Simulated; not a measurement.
Task: a single point of CaF2, space group P4/mmm, with the program's Python interface. Give the script and its output. Use: r2SCAN, PAW, cutoff 650 eV, 5×5×6 k-points, fixed occupations.

Input file `caf2.cif`:
```cif
data_CaF2
_cell_length_a 3.749573
_cell_length_b 3.749573
_cell_length_c 3.022894
_cell_angle_alpha 90.00000
_cell_angle_beta 90.00000
_cell_angle_gamma 90.00000
_symmetry_space_group_name_H-M 'P 1'
_symmetry_Int_Tables_number 1
loop_
_symmetry_equiv_pos_as_xyz
'x, y, z'
loop_
_atom_site_label
_atom_site_type_symbol
_atom_site_fract_x
_atom_site_fract_y
_atom_site_fract_z
Ca1 Ca    0.000000    0.000000    0.500000
F2 F    0.000000    0.500000    0.000000
F3 F    0.500000    0.000000    0.000000
```

`scf_caf2.py`:
```python
'''Single point of CaF2.'''

from collections import Counter
from pathlib import Path
import json

import dft as az
from ase.io import read
import numpy as np

atoms = read('caf2.cif')
caf2 = az.Crystal.from_ase(atoms)

# functional, basis and sampling
calculation = (
    caf2.calculation()
    .functional('r2scan')
    .basis(650)
    .kpoints(5, 5, 6)
    .occupations('fixed')
    .density()
    .electron_localization_function()
    .output_files(volumetric_format='npy')
)
done = calculation.run(events_out='events.ndjson')
data = done.report
with open('events.ndjson') as stream:
    kinds = Counter(json.loads(line)['event'] for line in stream)
print('events:', {kind: kinds[kind] for kind in ('scf_iter', 'scf_done', 'notice', 'finished')})

for key in ('converged', 'n_iterations', 'n_electrons', 'n_kpoints', 'n_pw', 'n_symmetry_ops', 'free_energy_ev', 'fermi_energy_ev'):
    print(f'{key:18s} {data[key]}')

# ELF is 0.5 in a uniform gas and nears 1 where pairs localise
folder = Path(done.write_results('elf'))
elf = np.load(folder / 'elf.npy')
peak = np.unravel_index(elf.argmax(), elf.shape)
print(f'largest ELF {elf.max():.3f} at grid fractions', np.round(np.array(peak) / elf.shape, 3))
for level in (0.2, 0.5, 0.7, 0.8, 0.9):
    print(f'share of the cell with ELF over {level}: {np.mean(elf > level):.3f}')

rho = done.density()
total = sum(ch.density_e_per_ang3 for ch in rho.channels[:2]) if len(rho.channels) < 3 else rho.channels[0].density_e_per_ang3
print('grid', rho.dims, 'electrons', round(float(total.mean() * rho.cell_volume_ang3), 4))
print(f'density range {total.min():.4f} to {total.max():.4f} e/A^3')
print(np.array2string(total[:: max(rho.dims[0] // 8, 1), :: max(rho.dims[1] // 8, 1), 0], precision=3, suppress_small=True))
```

`python scf_caf2.py` gives:
```text
events: {'scf_iter': 6, 'scf_done': 1, 'notice': 2, 'finished': 1}
converged          True
n_iterations       6
n_electrons        24.0
n_kpoints          24
n_pw               1605
n_symmetry_ops     16
free_energy_ev     -3447.363929422177
fermi_energy_ev    3.0026945180364697
largest ELF 0.865 at grid fractions [0.062 0.125 0.481]
share of the cell with ELF over 0.2: 0.424
share of the cell with ELF over 0.5: 0.283
share of the cell with ELF over 0.7: 0.177
share of the cell with ELF over 0.8: 0.083
share of the cell with ELF over 0.9: 0.000
grid (32, 32, 27) electrons 24.0
density range 0.0053 to 13.9461 e/A^3
[[ 0.052  0.073  0.369  4.296 13.946  4.296  0.369  0.073]
 [ 0.073  0.075  0.217  1.43   4.356  1.43   0.217  0.075]
 [ 0.369  0.217  0.101  0.188  0.315  0.188  0.101  0.217]
 [ 4.296  1.43   0.188  0.044  0.037  0.044  0.188  1.43 ]
 [13.946  4.356  0.315  0.037  0.016  0.037  0.315  4.356]
 [ 4.296  1.43   0.188  0.044  0.037  0.044  0.188  1.43 ]
 [ 0.369  0.217  0.101  0.188  0.315  0.188  0.101  0.217]
 [ 0.073  0.075  0.217  1.43   4.356  1.43   0.217  0.075]]
```

Caveats:
- Total energies depend on the potentials; only differences at equal settings carry meaning. A total without «per atom» is that of the cell as typed.
- The Fermi level of a run with fixed occupations marks the highest occupied state on its mesh, not mid-gap.
- An absolute Fermi energy rests on an arbitrary zero of the periodic potential and has no direct meaning.
- Grid values close to the nuclei reflect the PAW or pseudopotential construction, not the all-electron fields.
- This cell is a computed structure, which may not be the phase found in nature.
- Timing: 4.1 s on 1 thread of Intel(R) Xeon(R) Platinum 8488C (Sapphire Rapids), on a shared host, peak memory 0.51 GiB.

(Lines on the test bed's own set-up are left out of the output.)
